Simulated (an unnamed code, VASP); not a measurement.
## GaAs: VASP beside the unnamed code

Contents of INCAR:

```
PREC = Accurate
ENCUT = 520
EDIFF = 1E-6
ISMEAR = 0
SIGMA = 0.016
LREAL = F
LASPH = T
NELM = 60
ALGO = Normal
ISIF = 2
LWAVE = F
LCHARG = T
GGA = PE
LELF = T
LVHAR = T
NBANDS = 26
```

File KPOINTS:

```
Automatic mesh
0
Gamma
  8 8 4
```

Contents of POSCAR:

```
GaAs
1.0
    3.9935904432      0.0000000000      0.0000000000
   -1.9967952216      3.4585507761      0.0000000000
    0.0000000000      0.0000000000      6.5861091900
As Ga
2 2
Direct
    0.6666666667      0.3333333333      0.8740159000
    0.3333333333      0.6666666667      0.3740159000
    0.6666666667      0.3333333333      0.4999841000
    0.3333333333      0.6666666667      0.9999841000
```

input.yaml

```yaml
crystal:
  lattice:
    - [3.9935904432, 0.0, 0.0]
    - [-1.9967952216, 3.4585507761, 0.0]
    - [0.0, 0.0, 6.58610919]
  atoms:
    - { symbol: As, position: [0.6666666667, 0.3333333333, 0.8740159] }
    - { symbol: As, position: [0.3333333333, 0.6666666667, 0.3740159] }
    - { symbol: Ga, position: [0.6666666667, 0.3333333333, 0.4999841] }
    - { symbol: Ga, position: [0.3333333333, 0.6666666667, 0.9999841] }
hamiltonian:
  xc: pbe
  pseudopotentials: { kind: paw }
kpoints:
  mp_grid: { grid: [8, 8, 4] }
scf:
  occupations: { method: gaussian, width: 0.016 }
output:
  forces: true
  stress: true
  eigenvalues: true
  write_density: true
  write_potential: true
  elf: true
  volumetric_format: npy
```

Measurements of this composition are mostly on another form, of space group No. 216.

Alike in both runs: task single point; functional PBE; k mesh 8 × 8 × 4; occupations gaussian, width 0.016 eV; no spin polarisation.

```csv
,VASP,unnamed code
version,VASP 6.6.1,unnamed code
potentials or method,"VASP PAW PBE potentials, release 64 (As, Ga_d)",unnamed-code PAW
plane-wave cutoff (eV),520,420
valence electrons in the cell,36,56
```

VASP gave:

* gap on the k mesh at the Fermi level (eV): 0.47
* least direct gap on the mesh (eV): 0.47
* pressure (GPa): 2.9
* largest component of the traceless stress (GPa): 0.07
* rms of the force components (eV/Å): 0.009

Problem. Which values does the unnamed code return?

Solution. gap on the k mesh at the Fermi level (eV): 0.47; least direct gap on the mesh (eV): 0.47; pressure (GPa): 2.7; largest component of the traceless stress (GPa): 0.08; rms of the force components (eV/Å): 0.008.

Atom by atom the forces differ by 0.000 eV/Å (rms over components). The two sets of potentials don't hold the same shells in valence.

A k mesh can miss the band edges. As with any semilocal functional, this PBE gap is likely too small.

Run times:

- unnamed code: 8.6 s of wall time on 2 threads of an Intel Xeon at 2.5 GHz (Skylake/Cascade Lake), started by `dft run input.yaml --threads 2 --pin off --max-ram 5632MiB --backend cpu --events-out ev --progress --plain --runs-dir out`.

Each run was timed once on a shared host, so it is rough. A time includes anything else that the run computed. The unnamed code was a development build. These times show the scale of the cost.
